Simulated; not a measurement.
# A vibration from a frozen displacement in Al$_{2}$O$_{3}$

Computed with DFT r2SCAN, scalar-relativistic, plane waves, PAW. Settings: plane waves to 500 eV, k-mesh 6×4×8 (Γ-centred), Gaussian smearing 0.05 eV. No spin polarisation. Energies are free energies at this smearing, counted from the undisturbed cell; pressure is positive in compression.

Reference structure (relaxed at this level; this form isn't the usual structure):

```
Al O
1.0
     4.62895    0.00000    0.00000
     0.00000    9.60880    0.00000
     0.00000    0.00000    2.99543
Al O
4 6
Direct
  0.41496 0.33080 0.50000
  0.58504 0.66920 0.50000
  0.91496 0.16920 0.00000
  0.08504 0.83080 0.00000
  0.73265 0.22260 0.50000
  0.00000 0.00000 0.00000
  0.76735 0.72260 0.00000
  0.23265 0.27740 0.00000
  0.26735 0.77740 0.50000
  0.50000 0.50000 0.50000
```

Every O atom is moved by x along the Cartesian unit vector (0.470, -0.286, -0.835); the cell and all other atoms stay fixed. The cell's volume is 133.23 Å³; the moved atoms weigh 95.994 u together and the others 107.926 u.

```
  x (Å)  ΔE (meV/cell) total force on the moved atoms along the move (eV/Å) pressure (GPa)
-0.1000         363.40                                                7.3388          1.0348
-0.0500          90.19                                                3.6165          0.2607
 0.0000           0.00                                                0.0000          0.0041
 0.0250          22.51                                               -1.8017          0.0682
 0.0750         203.54                                               -5.4572          0.5825
```

Question: What frequency belongs to this motion?

Answer: The force constant is k = −dF/dx = 72.155 eV/Å², from the parabola through x = -0.0500, 0 and 0.0250. In every cell the moved atoms swing against the rest, so the mass is μ = m₁m₂/(m₁ + m₂) = 50.805 u, and ν̃ = 521.5 cm⁻¹ × √(|k|/μ) = 621 cm⁻¹. The pattern needn't be a normal mode: ν̃² is then a weighted mean of the squared nonzero frequencies at the zone centre of this cell, taken without macroscopic field, so it lies between the lowest and the highest of them.

Question: How far does the harmonic law reach?

Answer: At x = -0.100 Å, kx²/2 = 360.78 meV against the computed 363.40 meV (+0.7 %): the well is still close to harmonic there.

The curvature that gives 621 cm⁻¹ reflects stiff, strongly polar Al–O bonds: shifting the oxygen sublattice against aluminium shortens some contacts while lengthening others, and short-range repulsion opposes the shift. The structure has inversion symmetry, so opposite displacements are equivalent and the energy has no cubic term. The small excess at the largest amplitude is therefore a quartic hardening. Pressure rises nearly as the square of the displacement for either sign, which means that this motion stiffens when the cell is compressed, a positive Grüneisen response.

A rigid shift of the two sublattices changes the dipole, so only infrared-active modes enter the average. Because the direction is oblique to all three orthorhombic axes, it mixes modes polarised along each of them. The frequency is thus a measure of overall polar stiffness and shouldn't be assigned to a single infrared band. Nor does the positive curvature establish dynamical stability, since a soft mode could be hidden in the average or lie outside this displacement pattern.

Timing: 5 of the runs behind this (r2SCAN single point; inputs of 10 atoms) took 21 to 60 s of wall time each (median 47 s), on 2 threads of Arm Neoverse V2 or Intel Xeon Platinum 8259CL (Skylake/Cascade Lake). Launch command: `dft run input.yaml --threads 2 --pin off --max-ram 5120MiB --backend cpu --events-out ev --progress --plain --runs-dir out`. The hosts were shared, and the program was a development build.
